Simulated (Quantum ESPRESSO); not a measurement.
Runs of Quantum ESPRESSO 7.5 on MnSe. The structure is cubic, space group F-43m (No. 216). Conventional cell: a = 5.820 Å, b = 5.820 Å, c = 5.820 Å, α = 90.00°, β = 90.00°, γ = 90.00°. Se (site symmetry -43m) has 4 Mn at 2.52 Å as nearest neighbours. Around Mn (site symmetry -43m) lie 4 Se at 2.52 Å. 

| task | level | potentials or basis | U | cell | k mesh | cutoff (eV) | smearing | form of the LDA correlation | k mesh for the Wannier functions | start of the occupations | hubbard projectors | q mesh | gap on the mesh (eV) | pressure (GPa) | moment (μB) |
| --- | --- | --- | --- | --- | --- | --- | --- | --- | --- | --- | --- | --- | --- | --- | --- |
| Wannier functions | LDA | JTH 2.0 LDA | - | as given | 6 × 6 × 6 | 490 | fermi-dirac 0.05 eV | PW92 | 5 × 5 × 5 | - | - | - | none | - | (a) |
| phonons | LDA | JTH 2.0 LDA | - | relaxed | 8 × 8 × 8 | 490 | methfessel-paxton 0.272 eV | PW92 | - | - | - | - | none | - | 4.20 |
| band structure | PBEsol | PseudoDojo 0.4.1 SR PBEsol standard | - | as given | 8 × 8 × 8 | 1306 | fermi-dirac 0.05 eV | - | - | - | - | - | none | 0.0 | 4.89 |
| phonons | PBEsol | GBRV 1.5 PBEsol | - | relaxed | 8 × 8 × 8 | 612 | methfessel-paxton 0.136 eV | - | - | - | - | - | none | 0.0 | 4.88 |
| band structure | LDA | PseudoDojo 0.4.1 SR LDA standard | - | as given | 8 × 8 × 8 | 1306 | fermi-dirac 0.05 eV | PW92 | - | - | - | - | none | (b) | 4.81 |
| Hubbard U by linear response | LDA+U | JTH 2.0 LDA | Mn d U = 2 eV | as given | 6 × 6 × 6 | 490 | gaussian 0.2 eV | PW92 | - | default | ortho-atomic | 3 × 3 × 3 | 0.20 | - | (c) |

Alike in all rows: spin collinear, ferromagnetic start.

Q: Fill in the values left out.

A: (a) 4.73; (b) -2.9; (c) 4.99.

Caveats: a cell with one magnetic atom can't hold antiferromagnetic order, which such compounds often take; semilocal functionals often make such compounds metallic where correlation or magnetic order opens a gap, which also shifts bond lengths (some runs); the cutoff lies well under what these potentials need, so the values aren't converged (some runs); the cutoff is low for these files, which shifts pressure and relaxed volume (some runs); the Wannier minimisation didn't converge (some runs).

A k mesh can miss the band edges, and the runs leave out spin-orbit coupling on Se.

A gap of «none» marks a metal or a gap under the smearing width.

Not every run made on this cell is shown here.

Cost: 6 timed runs behind this took 1.9 to 16 min of wall time each (median 8.9 min), on one thread of AMD EPYC 9R45 (Zen 5) or Arm Neoverse V1. Of these: PBEsol band structure (2 atoms), 1.9 min; LDA band structure (2 atoms), 6.2 min; LDA phonon run, 12 min; PBEsol phonon run, 16 min. Each time covers all that its run computed. The hosts were shared with other jobs.
